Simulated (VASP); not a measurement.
CuNi: equation of state with PBE

CuNi:

```
Cu Ni
1.0
     2.47156    0.00000    0.00000
    -1.23578    2.14044    0.00000
     0.00000    0.00000    4.09997
Cu Ni
1 1
Cartesian
  0.0000 0.0000 2.0500
  1.2358 0.7135 0.0000
```

The cell comes from a database or a generator and needn't be the stable form of this composition.

```yaml
Program: VASP 6.6.1
Task: equation of state
Functional: PBE
Potentials_or_basis: VASP PAW PBE potentials, release 64 (Cu, Ni)
Cutoff: 520 eV
k_mesh: 12 × 12 × 7
Occupations: fermi-dirac, width 0.05 eV
Spin: collinear spin, ferromagnetic start
Starting_moments: "[0.6, 1.0] μB"
```

```yaml
Equilibrium_volume: 11.36 Å³/atom
Bulk_modulus_at_fixed_shape_and_positions: 168 GPa
Pressure_derivative_of_the_bulk_modulus: 4.9
```

Energy against volume, from the lowest point:
```tsv
volume (Å³/atom)	energy (meV/atom)
10.194	77.76
10.411	49.36
10.628	28.13
10.845	13.27
11.062	4.09
11.279	0.00
11.496	0.45
```

All runs of the series together: 8 min on 1 thread of Intel(R) Xeon(R) Platinum 8488C (Sapphire Rapids) (shared host).

Caveat: the cell was scaled at fixed shape and fractional positions, which overstates the stiffness of a crystal with free parameters, most of all of layers and chains.
